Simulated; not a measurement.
A calculation with the unnamed code. Plane-wave DFT: natural occupations of the f shells on orthogonalised atomic orbitals at the end of the run, rising, by spin; atoms or cell relaxed as the task says.

```
cell
1.0
     2.7655    1.5966    4.4197
    -2.7655    1.5966    4.4197
     0.0000   -3.1933    4.4197
Gd Mn O
2 2 6
Direct
  0.2500 0.2500 0.2500
  0.7500 0.7500 0.7500
  0.0000 0.0000 0.0000
  0.5000 0.5000 0.5000
  0.6826 0.8174 0.2500
  0.2500 0.6826 0.8174
  0.8174 0.2500 0.6826
  0.3174 0.1826 0.7500
  0.7500 0.3174 0.1826
  0.1826 0.7500 0.3174
```

Starting moments (μB): Gd number 1 7.47, Gd number 2 7.47, Mn number 1 3.46, Mn number 2 3.46; others 0.

- cell charge: 0 e
- spin: collinear
- scf start: atoms
- lower state search: off
- functional: PBE
- wave cutoff: 420 eV
- k mesh: 9, 9, 9
- k shift: 0, 0, 0 mesh steps
- gaussian smearing: 0.05 eV
- task: relax cell and atoms

Q: How are the f shells occupied at the end?

A: 

| shell atom | shell element | shell spin | shell occupation 1 (e) | shell occupation 2 (e) | shell occupation 3 (e) | shell occupation 4 (e) | shell occupation 5 (e) | shell occupation 6 (e) | shell occupation 7 (e) |
| --- | --- | --- | --- | --- | --- | --- | --- | --- | --- |
| 1 | Gd | up | 1 | 1 | 1 | 1 | 1 | 1 | 1 |
| 1 | Gd | down | 0.01 | 0.01 | 0.01 | 0.02 | 0.02 | 0.02 | 0.03 |
| 2 | Gd | up | 1 | 1 | 1 | 1 | 1 | 1 | 1 |
| 2 | Gd | down | 0.01 | 0.01 | 0.01 | 0.02 | 0.02 | 0.02 | 0.03 |

Caveats: Gd without a U keeps its half-filled shell, but its 4f levels lie too near the Fermi level; occupations loosely converged; open f or d shells may hold a state above the lowest.

The PBE cell relaxation behind this (10 atoms in its input) took 2.6 min of wall time on 8 threads of Arm Neoverse V2, with a peak memory of 1.4 GiB. Command: `dft run input.yaml --threads 8 --pin off --max-ram 14336MiB --backend cpu --events-out ev --progress --plain --runs-dir out`. The host was shared, and the program was a development build.
